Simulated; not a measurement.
# TiRu: strain and displacement

```yaml
crystal:
  lattice:
    - [3.06700, 0.00000, 0.00000]
    - [0.00000, 3.06700, 0.00000]
    - [0.00000, 0.00000, 3.06700]
  atoms:
    - { symbol: Ti, position: [0.50000, 0.50000, 0.50000] }
    - { symbol: Ru, position: [0.00000, 0.00000, 0.00000] }
```

Atoms are numbered in the order listed.

The cell is COD entry 1527977, as deposited and not checked against the literature; nothing was relaxed.

Method: DFT, PBE, all-electron PAW with datasets made for the crystal, scalar-relativistic.

Sampling and basis: a Γ-centred 12×12×12 k mesh, Fermi–Dirac smearing of 0.05 eV, cutoff 320 eV (chosen by the program for this cell), no spin polarisation.

The unchanged cell is at 3.10 GPa.

In a metal, stresses and small energies carry noise from the k mesh.

x, y and z are the Cartesian axes of the cell as listed; fractional coordinates follow a strain, and an engineering shear is twice the off-diagonal strain component.

One change gave: energy change +20 meV/atom; stress change (xx, yy, zz, yz, xz, xy) -4.65, -4.65, 9.82, 0.00, 0.00, 0.00 GPa, compression positive. Which change was it?
A. atom 1 (Ti) moved by (0.0000, 0.0000, 0.0800) Å
B. z strained by -3 % at fixed volume
C. xy engineering shear strain of -1.5 %

B. For xy engineering shear strain of -1.5 %: energy change under 1 meV/atom; stress change (xx, yy, zz, yz, xz, xy) 0.02, 0.02, 0.05, 0.00, 0.00, 1.34 GPa, compression positive. For atom 1 (Ti) moved by (0.0000, 0.0000, 0.0800) Å: energy change +10 meV/atom; stress change (xx, yy, zz, yz, xz, xy) 0.47, 0.47, 0.32, 0.00, 0.00, 0.00 GPa, compression positive; change of the force on Ti1 (0.000, 0.000, -0.484) eV/Å.

What force constant does this one finite step give for Ti1 along its displacement (all its periodic images move with it)?

k = −ΔF·u/|u|² = 6.05 eV/Å², so the force pulls the atom back.

Run times: 4 timed runs behind this (inputs of 2 atoms) took 18 to 30 s of wall time each, on one thread of Arm Neoverse V1 (where recorded). Some hosts were shared, so the times are rough. The program was a development build.
